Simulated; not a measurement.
# GaPt3 (Pm-3m): convergence with k mesh

Aim: find how far k mesh must go before the results for GaPt3 settle, at PBEsol. This setting moves, with any that are tied to it; all else stays.

Program: an electronic-structure code. These are calculated values, not measurements. Logs are shortened: lines on timing, memory, paths and dates and some standing lists are left out, and cuts for length are marked.

**1. Starting point**

The structure is cubic, space group Pm-3m (No. 221). Conventional cell: a = 3.910 Å, b = 3.910 Å, c = 3.910 Å, α = 90.00°, β = 90.00°, γ = 90.00°. Pt (site symmetry 4/mmm) has 8 Pt at 2.76 Å and 4 Ga at 2.76 Å as nearest neighbours. Ga (site symmetry m-3m) has 12 Pt at 2.76 Å as nearest neighbours.

The cell comes from a database or a generator and needn't be the stable form of this composition.

**2. With k mesh 2 × 2 × 2**

Input file input.yaml:

```yaml
crystal:
  lattice:
    - [3.90987758, 0.0, 0.0]
    - [0.0, 3.90987758, 0.0]
    - [0.0, 0.0, 3.90987758]
  atoms:
    - { symbol: Pt, position: [0.5, 0.0, 0.5] }
    - { symbol: Pt, position: [0.5, 0.5, 0.0] }
    - { symbol: Pt, position: [0.0, 0.5, 0.5] }
    - { symbol: Ga, position: [0.0, 0.0, 0.0] }
hamiltonian:
  xc: pbesol
  pseudopotentials: { kind: paw_fr }
magnetization:
  noncollinear: true
  spin_orbit: true
kpoints:
  mp_grid: { grid: [2, 2, 2] }
scf:
  occupations: { method: fermi_dirac, width: 0.1 }
output:
  forces: true
  stress: true
  eigenvalues: true
```

Potentials or basis: built-in PAW.

Command:

```
$ dft run input.yaml --threads 2 --pin off --max-ram 5632MiB --backend cpu --events-out ev --progress --plain --runs-dir out
```

It took 2.9 s on 2 threads of Arm Neoverse V2, shared host; peak memory 0.49 GiB.

Results:

| Item | Value |
| --- | --- |
| Free energy | -40998.6169 eV |
| Pressure | -9.7 GPa |
| Band gap on the k mesh | none (metal or under the smearing width) |

**3. With k mesh 3 × 3 × 3**

Changes to input.yaml since step 2:

```diff
@@ -17,3 +17,3 @@
 kpoints:
-  mp_grid: { grid: [2, 2, 2] }
+  mp_grid: { grid: [3, 3, 3] }
 scf:
```

Potentials or basis: built-in PAW.

Command:

```
$ dft run input.yaml --threads 2 --pin off --max-ram 5632MiB --backend cpu --events-out ev --progress --plain --runs-dir out
```

It took 2.5 s on 2 threads of Arm Neoverse V2, shared host; peak memory 0.49 GiB.

Results:

| Property | Result |
| --- | --- |
| Free energy | -40998.3319 eV |
| Pressure | -3.8 GPa |
| Band gap on the k mesh | none (metal or under the smearing width) |

**4. With k mesh 4 × 4 × 4**

Changes to input.yaml since step 3:

```diff
@@ -17,3 +17,3 @@
 kpoints:
-  mp_grid: { grid: [3, 3, 3] }
+  mp_grid: { grid: [4, 4, 4] }
 scf:
```

Command:

```
$ dft run input.yaml --threads 2 --pin off --max-ram 5632MiB --backend cpu --events-out ev --progress --plain --runs-dir out
```

Wall time 5.6 s (2 threads of Arm Neoverse V2, shared host); peak memory 0.54 GiB.

Results:

- Free energy: -40998.4202 eV
- Pressure: -3.8 GPa
- Band gap on the k mesh: none (metal or under the smearing width)

**5. With k mesh 5 × 5 × 5**

Changes to input.yaml since step 4:

```diff
@@ -17,3 +17,3 @@
 kpoints:
-  mp_grid: { grid: [4, 4, 4] }
+  mp_grid: { grid: [5, 5, 5] }
 scf:
```

Command:

```
$ dft run input.yaml --threads 2 --pin off --max-ram 5632MiB --backend cpu --events-out ev --progress --plain --runs-dir out
```

Wall time 5.4 s (2 threads of Arm Neoverse V2, shared host); peak memory 0.55 GiB.

Results:

```yaml
Free_energy: -40998.3406 eV
Pressure: -3.5 GPa
Band_gap_on_the_k_mesh: none (metal or under the smearing width)
```

**6. With k mesh 6 × 6 × 6**

Changes to input.yaml since step 5:

```diff
@@ -17,3 +17,3 @@
 kpoints:
-  mp_grid: { grid: [5, 5, 5] }
+  mp_grid: { grid: [6, 6, 6] }
 scf:
```

Potentials or basis: built-in PAW.

Command:

```
$ dft run input.yaml --threads 2 --pin off --max-ram 5632MiB --backend cpu --events-out ev --progress --plain --runs-dir out
```

Run time: 10 s. Hardware: 2 threads of Arm Neoverse V2, shared host; peak memory 0.6 GiB.

Results (log left out):

- Free energy: -40998.3528 eV
- Pressure: -3.5 GPa
- Band gap on the k mesh: none (metal or under the smearing width)

**7. With k mesh 8 × 8 × 8**

Changes to input.yaml since step 6:

```diff
@@ -17,3 +17,3 @@
 kpoints:
-  mp_grid: { grid: [6, 6, 6] }
+  mp_grid: { grid: [8, 8, 8] }
 scf:
```

Command:

```
$ dft run input.yaml --threads 2 --pin off --max-ram 5632MiB --backend cpu --events-out ev --progress --plain --runs-dir out
```

It took 17 s on 2 threads of Arm Neoverse V2, shared host; peak memory 0.67 GiB.

Results (log left out):

```
Free energy            : -40998.3610 eV
Pressure               : -3.6 GPa
Band gap on the k mesh : none (metal or under the smearing width)
```

**8. With k mesh 9 × 9 × 9**

Changes to input.yaml since step 7:

```diff
@@ -17,3 +17,3 @@
 kpoints:
-  mp_grid: { grid: [8, 8, 8] }
+  mp_grid: { grid: [9, 9, 9] }
 scf:
```

Command:

```
$ dft run input.yaml --threads 2 --pin off --max-ram 5632MiB --backend cpu --events-out ev --progress --plain --runs-dir out
```

Run time: 17 s. Hardware: 2 threads of Arm Neoverse V2, shared host; peak memory 0.67 GiB.

The run converged. Its results:

```yaml
Free_energy: -40998.3624 eV
Pressure: -3.6 GPa
Band_gap_on_the_k_mesh: none (metal or under the smearing width)
```

**9. With k mesh 11 × 11 × 11**

Changes to input.yaml since step 8:

```diff
@@ -17,3 +17,3 @@
 kpoints:
-  mp_grid: { grid: [9, 9, 9] }
+  mp_grid: { grid: [11, 11, 11] }
 scf:
```

Potentials or basis: built-in PAW.

Command:

```
$ dft run input.yaml --threads 2 --pin off --max-ram 5632MiB --backend cpu --events-out ev --progress --plain --runs-dir out
```

Standard output:

```text
Warning: RAYON_NUM_THREADS=2 ignored (pool sized by the plan → 2); use --threads N
Engine: dft, aarch64-unknown-linux-gnu
Pseudopotentials: kind: paw_fr
Pseudopotential: Pt, paw_fr, valence charge 18, recommended cutoff 420 eV (normal), Pt.paw#standard-fr
Pseudopotential: Ga, paw_fr, valence charge 13, recommended cutoff 420 eV (normal), Ga.paw#standard-fr
Functional definition: PBEsol
  exchange = pbesol_x
  correlation = pbesol_c
non-collinear run that drives no moment, with spin-orbit: no starting moment large enough to seed its density (crystal.atoms[].spin), no starting occupations that ask for one, no magnetisation constraint and no magnetic field, so the semilocal B_xc is pinned to zero
Crystal: 4 atoms, lattice volume = 59.771 Å³
Basis set: ecut = 420 eV, 1189 PW (Γ), exchange–correlation on 54×54×54 points (8 copies of the dense FFT grid, shifted against one another)
Bands: 82, of which v1, the nominal top of the filled ones, is band 67 counted from 1 (66 counted from 0)
Symmetry: 48 space group operations + 48 with time reversal
Magnetic group: BNS 221.93 (UNI 1595), of the structure as read, at distance tolerance 3.9e-5 Å
k-points: 56 of 1331
Projection manifold: j_resolved (fully-relativistic pseudo-atomic orbitals)
Non-local potential: Pt, projectors of the file, l = 0: 3, l = 1: 4, l = 2: 4, l = 3: 2
Non-local potential: Ga, projectors of the file, l = 0: 2, l = 1: 4, l = 2: 6, l = 3: 2
PAW form: soft (Blöchl's): semilocal exchange-correlation on the pseudo side does not see the compensation charge
PAW frozen core: Pt, regenerated for the run's functional, and the local potential with it (the file was generated under x = pbe(κ = 0.804, μ = 0.2195149727645171), c = pbe(β = 0.06672455060314922))
PAW frozen core: Ga, regenerated for the run's functional, and the local potential with it (the file was generated under x = pbe(κ = 0.804, μ = 0.2195149727645171), c = pbe(β = 0.06672455060314922))
PAW one-centre angular grid: Pt, 590 points (default); XC on 64 Gauss nodes
[... 26 lines left out ...]
Internal energy: -40998.285388 eV  (E = F + TS)
E sigma→0 (E₀):  -40998.323038 eV
Entropy (-TS):   -0.075301 eV (-18.825 meV/atom)
Fermi energy:    20.751983 eV
--- Per-component energies (eV) ---
  E_band       = -437.511965
  E_kinetic    = 2030.828919
  E_local      = -6071.189652  (includes V_loc(G=0)·N_el)
  E_nonlocal   = 1000.275861
  E_hartree    = 2422.074031
  E_xc         = -851.014467
  E_vxc        = -967.569521  (∫ρ·V_xc dr)
  E_paw        = -29978.254477  (= ΣΔE_a)
  E_vpaw       = -1274.010350  (= ΣTr[D̂ρ^β])
  E_aug_tail   = 0.000382  (compensation charges beyond the density's cutoff)
  E_ewald      = -9552.748636
  E_core_change = 1.742653  (= ΣΔE_core)
  E_smearing   = -0.075301  (= −TS)
  E_closure    = -0.000000  (closes the sum)
  Σ components = -40998.360689   (vs F -40998.360689, Δ=0.00e0)
--- Forces (eV/Å), atoms counted from 1 ---
  atom   1  Pt     0.00000000     0.00000000    -0.00000000
  atom   2  Pt     0.00000000    -0.00000000     0.00000000
  atom   3  Pt    -0.00000000    -0.00000000    -0.00000000
  atom   4  Ga     0.00000000    -0.00000000    -0.00000000
  max |Σ_I F_I| component: 7.20e-29 eV/Å
--- Stress (GPa, compression-positive) ---
       -3.581457      -0.000000       0.000000
       -0.000000      -3.581457       0.000000
        0.000000       0.000000      -3.581457
  P = ⅓ Tr σ = -3.5815 GPa (-35.815 kbar)
--- Band table (eV; the first three rows and the last of 56) ---
  k-point 0: bands = ["-77.5390", "-77.5390", "-77.5037", "-77.5037", "-77.5037", "-77.5037", "-42.9179", "-42.9179", "-42.9179", "-42.9179", "-42.8107", "-42.8107", "-28.0884", "-28.0884", "-27.9568", "-27.9568", "-27.9568", "-27.9568", "-27.8104", "-27.8104", "-27.6707", "-27.6707", "-27.6707", "-27.6707", "5.7307", "5.7307", "5.7307", "5.7307", "6.1768", "6.1768", "6.1768", "6.1768", "6.1898", "6.1898", "9.6853", "9.6853", "13.3212", "13.3212", "14.8651", "14.8651", "14.8651", "14.8651", "14.8838", "14.8838", "15.1065", "15.1065", "15.1065", "15.1065", "18.2576", "18.2576", "18.2576", "18.2576", "18.7745", "18.7745", "19.9366", "19.9366", "19.9366", "19.9366", "20.5252", "20.5252", "20.5252", "20.5252", "20.8150", "20.8150", "20.9350", "20.9350", "20.9562", "20.9562", "21.6014", "21.6014", "21.6014", "21.6014", "24.9324", "24.9324", "28.2754", "28.2754", "28.2754", "28.2754", "28.9581", "28.9581", "28.9581", "28.9581"]
  k-point 1: bands = ["-77.5384", "-77.5384", "-77.5044", "-77.5044", "-77.5037", "-77.5037", "-42.9179", "-42.9179", "-42.9160", "-42.9160", "-42.8126", "-42.8126", "-28.0829", "-28.0829", "-27.9555", "-27.9555", "-27.9530", "-27.9530", "-27.8115", "-27.8115", "-27.6785", "-27.6785", "-27.6739", "-27.6739", "5.7323", "5.7323", "5.7337", "5.7337", "6.1785", "6.1785", "6.1806", "6.1806", "6.1915", "6.1915", "9.7864", "9.7864", "13.3892", "13.3892", "14.8929", "14.8929", "14.8970", "14.8970", "14.9218", "14.9218", "15.0880", "15.0880", "15.1831", "15.1831", "18.1086", "18.1086", "18.1726", "18.1726", "18.6547", "18.6547", "19.7728", "19.7728", "19.8707", "19.8707", "19.9932", "19.9932", "20.4833", "20.4833", "20.5194", "20.5194", "20.8631", "20.8631", "21.2550", "21.2550", "21.8487", "21.8487", "21.8781", "21.8781", "25.1153", "25.1153", "27.9729", "27.9729", "28.2607", "28.2607", "28.9862", "28.9862", "29.3835", "29.3835"]
  k-point 2: bands = ["-77.5365", "-77.5365", "-77.5062", "-77.5062", "-77.5037", "-77.5037", "-42.9179", "-42.9179", "-42.9105", "-42.9105", "-42.8183", "-42.8183", "-28.0680", "-28.0680", "-27.9507", "-27.9507", "-27.9420", "-27.9420", "-27.8150", "-27.8150", "-27.7009", "-27.7009", "-27.6827", "-27.6827", "5.7365", "5.7365", "5.7418", "5.7418", "6.1832", "6.1832", "6.1910", "6.1910", "6.1962", "6.1962", "10.0859", "10.0859", "13.5754", "13.5754", "14.8566", "14.8566", "14.9690", "14.9690", "15.0403", "15.0403", "15.1274", "15.1274", "15.4125", "15.4125", "17.7561", "17.7561", "17.9274", "17.9274", "18.4400", "18.4400", "18.9698", "18.9698", "19.5696", "19.5696", "19.7081", "19.7081", "20.0380", "20.0380", "20.2814", "20.2814", "20.5946", "20.5946", "21.3364", "21.3364", "22.5381", "22.5381", "22.6728", "22.6728", "25.0053", "25.0053", "28.2223", "28.2223", "28.3277", "28.3277", "28.9189", "28.9189", "29.8563", "29.8563"]
  k-point 55: bands = ["-77.5159", "-77.5159", "-77.5152", "-77.5152", "-77.5152", "-77.5152", "-42.8846", "-42.8846", "-42.8839", "-42.8839", "-42.8820", "-42.8820", "-28.0572", "-28.0572", "-28.0290", "-28.0290", "-27.8655", "-27.8655", "-27.8651", "-27.8651", "-27.6821", "-27.6821", "-27.6789", "-27.6789", "5.7451", "5.7451", "5.7462", "5.7462", "6.1685", "6.1685", "6.2211", "6.2211", "6.2221", "6.2221", "12.2276", "12.2276", "14.1988", "14.1988", "14.3024", "14.3024", "14.3138", "14.3138", "16.4314", "16.4314", "16.4678", "16.4678", "17.3149", "17.3149", "17.6752", "17.6752", "17.8559", "17.8559", "18.1467", "18.1467", "18.4478", "18.4478", "18.5927", "18.5927", "18.8932", "18.8932", "19.3168", "19.3168", "19.3360", "19.3360", "20.0534", "20.0534", "20.5415", "20.5415", "21.1704", "21.1704", "21.1903", "21.1903", "23.1078", "23.1078", "25.0937", "25.0937", "25.6041", "25.6041", "25.8662", "25.8662", "34.6505", "34.6505"]
```

Wall time 26 s (2 threads of Arm Neoverse V2, shared host); peak memory 0.77 GiB.

Results:

```
Free energy            : -40998.3607 eV
Pressure               : -3.6 GPa
Band gap on the k mesh : none (metal or under the smearing width)
```

**10. Result**

| k mesh | energy less the tightest run, at zero smearing (meV/atom) | pressure (GPa) | SCF cycles | CPU time (s) | peak memory (GiB) |
| --- | --- | --- | --- | --- | --- |
| 2 × 2 × 2 | -60.21 | -9.68 | 10 | 5.5 | 0.49 |
| 3 × 3 × 3 | 4.01 | -3.76 | 8 | 4.8 | 0.49 |
| 4 × 4 × 4 | -14.39 | -3.78 | 9 | 11 | 0.54 |
| 5 × 5 × 5 | 6.30 | -3.52 | 9 | 10 | 0.55 |
| 6 × 6 × 6 | 3.28 | -3.46 | 9 | 20 | 0.6 |
| 8 × 8 × 8 | -0.37 | -3.60 | 9 | 34 | 0.67 |
| 9 × 9 × 9 | -0.81 | -3.61 | 9 | 33 | 0.67 |
| 11 × 11 × 11 | 0.00 | -3.58 | 9 | 52 | 0.77 |

Against the tightest run, the energy stays within 1 meV/atom from 8 × 8 × 8 on; the pressure stays within 0.1 GPa from 8 × 8 × 8 on. Meshes of other sizes hit other points, so gaps and Fermi surfaces needn't settle smoothly. The tightest run that finished is the yardstick and may itself not be fully converged.

Caveats: the PAW data sets come from PBE, with cores solved anew for the run's functional, which leaves a small shift of forces and pressure.
